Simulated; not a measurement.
# Ga2AsP: the effect of functional

The system is Ga2AsP.

```
CELL_PARAMETERS angstrom
2.00365 1.15681 6.54313
-2.00365 1.15681 6.54313
0.00000 -2.31362 6.54313
ATOMIC_POSITIONS crystal
As 0.87507 0.87507 0.87507
Ga 0.49751 0.49751 0.49751
Ga 0.00244 0.00244 0.00244
P 0.37498 0.37498 0.37498
```

The cell comes from a database or a generator and needn't be the stable form of this composition.

The cell isn't the ideal one: volume scaled by 1.06.

Alike in all runs:

| Item | Value |
| --- | --- |
| Program | unnamed code |
| Task | single point |
| Potentials or basis | all-electron LAPW, scalar-relativistic |
| Basis error allowed | 0.002 eV/atom |
| k mesh | 8 × 8 × 8 |
| Occupations | fermi-dirac, width 0.05 eV |
| Spin | no spin polarisation |

```tsv
functional	cutoff	gap on the mesh (eV)	pressure (GPa)	largest force (eV/Å)
LDA	285 eV (chosen from the basis error)	0.36	-6.0	0.03
PBEsol	284 eV (chosen from the basis error)	?	?	?
r2SCAN	284 eV (chosen from the basis error)	1.04	-4.0	0.03
```

Task: What does the run with functional PBEsol give?

Result: gap on the mesh 0.51 eV; pressure -4.2 GPa; largest force 0.02 eV/Å.

A k mesh can miss the band edges.

Wall time of the runs with 4 atoms in the input: r2SCAN single point, 63 s; PBEsol single point, 65 s; LDA single point, 66 s. They ran on 2 threads of Arm Neoverse V2. The times give a sense of scale, and aren't a controlled comparison. The hosts were shared, so the times are rough. The program was a development build.
